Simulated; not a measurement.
Cu2O (Cuprite): equation of state with RPBE+D3(BJ)

Crystal: Cu2O (Cuprite).

```
CELL_PARAMETERS angstrom
4.26000 0.00000 0.00000
0.00000 4.26000 0.00000
0.00000 0.00000 4.26000
ATOMIC_POSITIONS crystal
Cu 0.75000 0.25000 0.75000
Cu 0.75000 0.75000 0.25000
Cu 0.25000 0.75000 0.75000
Cu 0.25000 0.25000 0.25000
O 0.50000 0.50000 0.50000
O 0.00000 0.00000 0.00000
```

```json
{
  "Program": "unnamed code",
  "Task": "equation of state",
  "Functional": "RPBE",
  "Dispersion": "D3(BJ)",
  "Potentials or basis": "built-in PAW",
  "Cutoff": "420 eV",
  "Density cutoff": "1680 eV",
  "k mesh": "6 × 6 × 6",
  "Occupations": "fermi-dirac, width 0.05 eV",
  "Spin": "no spin polarisation"
}
```

```json
{"Equilibrium volume": "11.55 Å³/atom (rough: see the caveat)", "Bulk modulus": "170 GPa (rough)"}
```

Energy against volume, from the lowest point:
| volume (Å³/atom) | energy (meV/atom) |
| --- | --- |
| 12.112 | 0.00 |
| 12.369 | 13.76 |
| 12.627 | 31.50 |
| 12.885 | 52.69 |
| 13.142 | 76.97 |
| 13.400 | 103.90 |
| 13.658 | 133.09 |

All runs of the series together: 22 s on 2 threads of Arm Neoverse V1 (shared host).

Caveat: the potentials were made for another functional, which shifts forces and pressure; the minimum lies near or beyond the end of the volumes run; the run has no spin polarisation.
